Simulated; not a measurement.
PbO (Litharge):

```
Pb O
1.0
     3.99000    0.00000    0.00000
     0.00000    3.99000    0.00000
     0.00000    0.00000    5.01000
Pb O
2 2
Direct
  0.50000 0.00000 0.76000
  0.00000 0.50000 0.24000
  0.50000 0.50000 0.00000
  0.00000 0.00000 0.00000
```

Base run:

* Program: an electronic-structure code
* Functional: PBE
* Potentials or basis: all-electron LAPW, scalar-relativistic
* Cutoff: 294 eV
* Density cutoff: 1176 eV
* Basis error allowed: 0.002 eV/atom
* k mesh: 7 × 7 × 6
* Occupations: fermi-dirac, width 0.05 eV
* Spin: no spin polarisation

Its results: band gap on the k mesh 1.41 eV, indirect (least direct gap 2.39 eV); pressure 3.0 GPa; largest force 0.008 eV/Å.

**Question.** The run is repeated on the same cell with these changes: functional from PBE to r2SCAN. What comes out?

**Answer.** Band gap on the k mesh 1.71 eV, indirect (least direct gap 2.80 eV); pressure -0.3 GPa; largest force 0.400 eV/Å.

r2SCAN gives the wider gap, since meta-GGAs in the generalised Kohn-Sham scheme recover part of the derivative discontinuity.

Caveats: spin-orbit coupling is left out, which as a rule narrows the gap of such compounds by several tenths of an eV; the mesh misses the band edges, which the band path finds closer together.

Not every run made on this cell is shown here.

Wall-clock times with 4 atoms in the input: r2SCAN band structure, 17 s on 2 threads of AMD EPYC 9R45 (Zen 5); PBE band structure, 37 s on 2 threads of Arm Neoverse V2. Launch command: `dft run input.yaml --threads 2 --pin off --max-ram 8192MiB --backend cpu --events-out ev --progress --plain --runs-dir out`. Each time covers all that its run computed. The hosts were shared, and the program was a development build.
